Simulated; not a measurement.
## Al3NO3: do the settings matter for the field gradients?

Cell: a computed structure from the Materials Project (it need not be an observed phase).

```cif
data_Al3NO3
_symmetry_space_group_name_H-M 'R-3m:H'
_symmetry_Int_Tables_number 166
_cell_length_a 5.6616
_cell_length_b 5.6616
_cell_length_c 14.0922
_cell_angle_alpha 90.000
_cell_angle_beta 90.000
_cell_angle_gamma 120.000
loop_
_atom_site_label
_atom_site_type_symbol
_atom_site_symmetry_multiplicity
_atom_site_Wyckoff_symbol
_atom_site_fract_x
_atom_site_fract_y
_atom_site_fract_z
Al1 Al 6 c 0.0000 0.0000 0.8667
Al3 Al 3 b 0.0000 0.0000 0.5000
Al4 Al 9 e 0.1667 0.8333 0.3333
N N 6 c 0.0000 0.0000 0.2631
O O 18 h 0.8418 0.1582 0.4177
```

One atom of each set is listed; the run and its k-mesh use a cell of 14 atoms with edges of 5.72, 5.72, 5.72 Å.

Reference run. All values are calculated (DFT, PBE, plane waves and PAW, scalar-relativistic, 420 eV cutoff, Γ-centred 5×5×5 k-points, Fermi–Dirac smearing 0.02 eV), not measured.

**Question.** The input is changed as follows: `total_charge`: not typed → -1. What happens to V_zz (10²¹ V/m²) and η?

**Answer.** 

```csv
site,V_zz reference,η reference,V_zz changed,η changed
Al1,-3.11,0.00,-3.19,0.00
Al3,0.094,0.00,-0.14,0.00
Al4,-5.54,0.05,-5.43,0.06
N,1.56,0.00,1.38,0.00
O,3.72,0.48,3.28,0.45
```

The largest change of V_zz is on O, from 3.72 to 3.28. In per cent, |V_zz| changes by -2 to +3 on Al, -12 on O (all sites that start above 2). V_zz changes sign on Al3 (same axis). The changed cell holds a charge of -1 on a uniform background, so it isn't the neutral crystal. It has an odd number of electrons and no spin polarisation, so the extra carrier is shared by both spins and spread out, where a real one carries spin and can localise. At these positions the changed run has forces up to 0.5 eV/Å, so its atoms aren't at their own equilibrium. The gap no longer holds the Fermi energy in the changed run, so its gradients also hang on the k-mesh and the smearing. SCF iterations: 7 and 9.

Timing: of two timed runs behind this (inputs of 14 atoms), the shorter took 13 s of wall time and the longer 14 s, on one thread of Arm Neoverse V1. Launch command: `dft run input.yaml --threads 1 --pin off --max-ram 2560MiB --backend cpu --events-out ev --progress --plain --runs-dir out`. The hosts were shared with other jobs. The program was a development build.
